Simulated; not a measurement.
Computed with DFT PBE, scalar-relativistic, plane waves, PAW.

Settings: cutoff 420 eV, Γ-centred mesh 14×8×8 on the computed 4-atom cell, Gaussian smearing of 0.10 eV; no spin polarisation.

Structure with the computed forces (eV/Å) in the last three columns:

```xyz
4
Lattice="3.1461 -0.1799 0.0000 -0.2981 4.8669 0.0000 0.0000 0.0000 4.8519" Properties=species:S:1:pos:R:3:forces:R:3 pbc="T T T" pressure_GPa=2.26
Li    0.0000    0.0000    4.8004    0.0000    0.0000    0.0880
Li    1.5731   -0.0900    2.5076    0.0000    0.0000   -0.2570
Li    1.4240    2.3435    4.1021    0.0000    0.0000   -0.3450
Mg   -0.1491    2.4334    1.5281    0.0000    0.0000    0.5140
```

Stress tensor (GPa, compression positive):

```
0.61 0.72 0.00
0.72 2.76 0.00
0.00 0.00 3.42
```

The PBE single point behind this (4 atoms in its input) took 27 s on one thread (processor not recorded). The program was a development build.
